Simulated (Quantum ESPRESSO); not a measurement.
A calculation with Quantum ESPRESSO 7.5 of TiW (ASE script, Cartesian positions):

run.py

```python
import numpy as np
from ase.calculators.espresso import Espresso, EspressoProfile
from ase.io import read

atoms = read('TiW.xyz')

input_data = {
    'control': {'calculation': 'scf', 'prefix': 'pwscf', 'outdir': './tmp', 'tprnfor': True, 'tstress': True, 'disk_io': 'nowf'},
    'system': {'ecutwfc': 56.0, 'ecutrho': 448.0, 'nbnd': 20, 'occupations': 'smearing', 'smearing': 'fd', 'degauss': 0.00367493},
    'electrons': {'conv_thr': 4e-10, 'electron_maxstep': 120, 'mixing_beta': 0.5},
}
pseudopotentials = {'W': 'w_pbesol_v1.2.uspp.F.UPF', 'Ti': 'ti_pbesol_v1.4.uspp.F.UPF'}
profile = EspressoProfile(command='mpirun -n 2 pw.x -nk 2', pseudo_dir='pseudo')
dft = Espresso(profile=profile, input_data=input_data, pseudopotentials=pseudopotentials, kpts=(10, 10, 6), koffset=(0, 0, 0))
atoms.calc = dft

print(f'energy {atoms.get_potential_energy():.8f} eV')
print('forces (eV/A)')
print(np.round(atoms.get_forces(), 6))
print('stress (eV/A^3, Voigt)')
print(np.round(atoms.get_stress(), 8))
print(f'Fermi level {dft.get_fermi_level():.4f} eV')
```

The input TiW.xyz:

```xyz
2
Lattice="1.5937252200 -2.2546343387 0.0000000000 1.5937252200 2.2546343387 0.0000000000 0.0000000000 0.0000000000 4.4681168022" Properties=species:S:1:pos:R:3 pbc="T T T"
W      1.5937252200      0.0000000000      2.2340584011
Ti     0.0000000000      0.0000000000      0.0000000000
```

Potentials or basis: GBRV 1.5 PBEsol.

Run with:

```console
$ OMP_NUM_THREADS=1 python run.py
```

The cell comes from a database or a generator and needn't be the stable form of this composition.

Q: Write the same calculation in another form: native input, structure typed inline.

A: As run:

Contents of pw.in:

```
&CONTROL
  calculation = 'scf'
  prefix = 'pwscf'
  outdir = './tmp'
  pseudo_dir = './pseudo'
  tprnfor = .true.
  tstress = .true.
  disk_io = 'low'
/
&SYSTEM
  ibrav = 0
  celldm(1) = 8
  nat = 2
  ntyp = 2
  ecutwfc = 56
  ecutrho = 448
  nbnd = 20
  occupations = 'smearing'
  smearing = 'fd'
  degauss = 0.00367493
/
&ELECTRONS
  conv_thr = 4d-10
  electron_maxstep = 120
  mixing_beta = 0.5
/
ATOMIC_SPECIES
W    183.8400 w_pbesol_v1.2.uspp.F.UPF
Ti    47.8670 ti_pbesol_v1.4.uspp.F.UPF
CELL_PARAMETERS alat
  0.3764630229636  -0.5325801764150   0.0000000000000
  0.3764630229636   0.5325801764150   0.0000000000000
  0.0000000000000   0.0000000000000   1.0554396311246
ATOMIC_POSITIONS crystal
W      0.5000000000    0.5000000000    0.5000000000
Ti     0.0000000000    0.0000000000    0.0000000000
K_POINTS automatic
10 10 6 0 0 0
```

Contents of pp_density.in:

```
&INPUTPP
  prefix = 'pwscf'
  outdir = './tmp'
  filplot = 'density.dat'
  plot_num = 0
/
&PLOT
  nfile = 1
  filepp(1) = 'density.dat'
  iflag = 3
  output_format = 6
  fileout = 'density.cube'
/
```

File pp_potential.in:

```
&INPUTPP
  prefix = 'pwscf'
  outdir = './tmp'
  filplot = 'potential.dat'
  plot_num = 11
/
&PLOT
  nfile = 1
  filepp(1) = 'potential.dat'
  iflag = 3
  output_format = 6
  fileout = 'potential.cube'
/
```

Potentials or basis: GBRV 1.5 PBEsol.

Run with:

```console
$ OMP_NUM_THREADS=1 mpirun -n 2 pw.x -nk 2 -in pw.in > pw.out
$ OMP_NUM_THREADS=1 mpirun -n 1 pp.x -in pp_density.in > pp_density.out
$ OMP_NUM_THREADS=1 mpirun -n 1 pp.x -in pp_potential.in > pp_potential.out
```

Both were run:

|  | ASE script, Cartesian positions | native input, structure typed inline |
| --- | --- | --- |
| Pressure | -5.2 GPa | -5.2 GPa |
| Band gap on the k mesh | none (metal or under the smearing width) | none (metal or under the smearing width) |

Keys that steer only the numerical path or the files written may differ.

Timing: of two timed runs behind this (PBEsol single point; inputs of 2 atoms), the shorter needed 28 s of wall time and the longer 35 s, on 2 MPI ranks of Intel Xeon 6975P-C (Granite Rapids). The hosts were shared with other jobs, which can slow a run.
